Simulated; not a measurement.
A relaxation computed with an electronic-structure code, from input to last step.

```yaml
crystal:
  lattice:
    - [2.7667050377, 0.0, 0.0]
    - [0.0, 4.4843350989, 0.0]
    - [0.0, 0.0, 3.902353312]
  atoms:
    - { symbol: B, position: [0.0, 0.8036975912, 0.3632467667] }
    - { symbol: B, position: [0.0, 0.1963024088, 0.3632467667] }
    - { symbol: B, position: [0.5, 0.3036975912, 0.6367532333] }
    - { symbol: B, position: [0.5, 0.6963024088, 0.6367532333] }
    - { symbol: Ru, position: [0.0, 0.0, 0.8517622332] }
    - { symbol: Ru, position: [0.5, 0.5, 0.1482377668] }
basis:
  ecutwfc: 420
kpoints:
  mp_grid: { grid: [12, 8, 10] }
hamiltonian:
  xc: pbesol
scf:
  occupations: { method: gaussian, width: 0.1 }
output:
  forces: true
  stress: true
  eigenvalues: true
relax:
  adjacent_minimum: "off"
  f_tol: 0.008
  max_steps: 40
```

```bash
dft run input.yaml --threads 1 --pin off --max-ram 2560MiB --backend cpu --events-out ev --progress --plain --runs-dir out
```

Computed with DFT PBEsol, scalar-relativistic, plane waves, PAW.

Of 4 frames 3 are shown, positions in Å and forces in eV/Å; the SCF threshold varies from step to step.

```xyz
6
Lattice="2.7667 0.0000 0.0000 0.0000 4.4843 0.0000 0.0000 0.0000 3.9024" Properties=species:S:1:pos:R:3:forces:R:3 pbc="T T T" step=1 free_energy_over_end_meV_per_atom=0.75
B     0.0000    3.6040    1.4175    0.0000    0.0314    0.0044
B     0.0000    0.8803    1.4175    0.0000   -0.0314    0.0044
B     1.3834    1.3619    2.4848    0.0000    0.0314   -0.0044
B     1.3834    3.1225    2.4848    0.0000   -0.0314   -0.0044
Ru    0.0000    0.0000    3.3239    0.0000    0.0000    0.4123
Ru    1.3834    2.2422    0.5785    0.0000    0.0000   -0.4123
6
Lattice="2.7667 0.0000 0.0000 0.0000 4.4843 0.0000 0.0000 0.0000 3.9024" Properties=species:S:1:pos:R:3:forces:R:3 pbc="T T T" step=2 free_energy_over_end_meV_per_atom=0.03
B     0.0000    3.6041    1.4197    0.0000    0.0033    0.0151
B     0.0000    0.8802    1.4197    0.0000   -0.0033    0.0151
B     1.3834    1.3619    2.4827    0.0000    0.0033   -0.0151
B     1.3834    3.1224    2.4827    0.0000   -0.0033   -0.0151
Ru    0.0000    0.0000    3.3325    0.0000    0.0000    0.0766
Ru    1.3834    2.2422    0.5698    0.0000    0.0000   -0.0766
6
Lattice="2.7667 0.0000 0.0000 0.0000 4.4843 0.0000 0.0000 0.0000 3.9024" Properties=species:S:1:pos:R:3:forces:R:3 pbc="T T T" step=4 free_energy_over_end_meV_per_atom=0.00
B     0.0000    3.6041    1.4206    0.0000   -0.0028    0.0078
B     0.0000    0.8803    1.4206    0.0000    0.0028    0.0078
B     1.3834    1.3619    2.4817    0.0000   -0.0028   -0.0078
B     1.3834    3.1224    2.4817    0.0000    0.0028   -0.0078
Ru    0.0000    0.0000    3.3347    0.0000    0.0000   -0.0031
Ru    1.3834    2.2422    0.5676    0.0000    0.0000    0.0031
```

It took 58 s on 1 thread of Arm Neoverse V1 (shared host), peak memory 0.48 GiB.